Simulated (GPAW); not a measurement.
## HoS in GPAW: convergence with k mesh

HoS:

```
Ho S
1.0
     0.00000    2.73250    2.73250
     2.73250    0.00000    2.73250
     2.73250    2.73250    0.00000
Ho S
1 1
Cartesian
  0.0000 0.0000 0.0000
  2.7325 2.7325 2.7325
```

| Quantity | Value |
| --- | --- |
| Program | GPAW 26.7.0 |
| Task | convergence study |
| Functional | PBE |
| Potentials or basis | GPAW PAW data sets (gpaw-data 1.2.1) |
| Cutoff | 800 eV |
| Basis | pw |
| k mesh | 2 × 2 × 2 |
| Occupations | fermi-dirac, width 0.05 eV |
| Spin | collinear spin, ferromagnetic start |
| Starting moments | [4.0, 0.0] μB |

These are the settings of the first run; the series varies k mesh, with any setting tied to it.

Hardware: 1 thread of Arm Neoverse V2, with other jobs on the host.

The values tried are 2 × 2 × 2, 3 × 3 × 3, 4 × 4 × 4, 5 × 5 × 5, 6 × 6 × 6, 8 × 8 × 8, 9 × 9 × 9, 11 × 11 × 11, loosest first. From which on does the largest site moment stay within 0.02 μB of the tightest run that finished?

From 4 × 4 × 4 on.

```csv
k mesh,"energy less the tightest run, at zero smearing (meV/atom)",pressure (GPa),largest site moment (μB),SCF cycles,CPU time (s),peak memory (GiB)
2 × 2 × 2,105.33,3.84,3.64,19,21,0.2
3 × 3 × 3,-38.77,4.79,3.47,17,23,0.2
4 × 4 × 4,-8.35,5.25,3.39,18,37,0.21
5 × 5 × 5,4.83,5.30,3.41,18,48,0.22
6 × 6 × 6,-1.69,5.35,3.40,18,69,0.23
8 × 8 × 8,-2.12,5.29,3.41,18,120,0.26
9 × 9 × 9,-2.07,5.28,3.41,18,140,0.27
11 × 11 × 11,0.00,5.34,3.40,18,230,0.32
```

Against the tightest run, the pressure stays within 0.1 GPa from 4 × 4 × 4 on. Not settled before the last step: the energy (to 1 meV/atom). Meshes of other sizes hit other points, so gaps and Fermi surfaces needn't settle smoothly. The tightest run that finished is the yardstick and may itself not be fully converged.

Caveat, for the tightest run too: one-centre terms of the f shell are cut off; the magnetic or orbital state may not be the lowest; spin-orbit coupling is left out, which moves the levels of the heavy elements; without U or exact exchange the f levels are misplaced, which can close gaps and shift moments and volumes. The state reached can hang on the start; a lower one may exist.
